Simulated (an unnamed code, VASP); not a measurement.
## GaP in VASP and in the unnamed code

```xyz
4
Lattice="3.8811 0.0000 0.0000 -1.9406 3.3611 0.0000 0.0000 0.0000 6.3937" Properties=species:S:1:pos:R:3 pbc="T T T"
Ga    1.9406    1.1204    3.1965
Ga    0.0000    2.2408    6.3934
P     1.9406    1.1204    5.5884
P     0.0000    2.2408    2.3916
```

Measurements of this composition are mostly on another form, of space group No. 216.

Alike in both runs: task single point; functional PBE; k mesh 9 × 9 × 4; occupations gaussian, width 0.05 eV; no spin polarisation.

|  | VASP | unnamed code |
| --- | --- | --- |
| version | VASP 6.6.1 | unnamed code |
| potentials or method | VASP PAW PBE potentials, release 64 (Ga_d, P) | scalar-relativistic, plane waves, PAW |
| plane-wave cutoff (eV) | 520 | 420 |
| valence electrons in the cell | 36 | 36 |

VASP gave:

| Property | Result |
| --- | --- |
| gap on the k mesh at the Fermi level (eV) | 1.28 |
| least direct gap on the mesh (eV) | 1.28 |
| pressure (GPa) | 0.0 |

**Question.** What did the unnamed code give for the same quantities?

**Answer.** gap on the k mesh at the Fermi level (eV): 1.29; least direct gap on the mesh (eV): 1.29; pressure (GPa): 0.0.

Caveats: an odd mesh through Γ misses points on the zone boundary, where band edges often lie. PBE gaps usually lie below the measured ones, often by a third to a half.
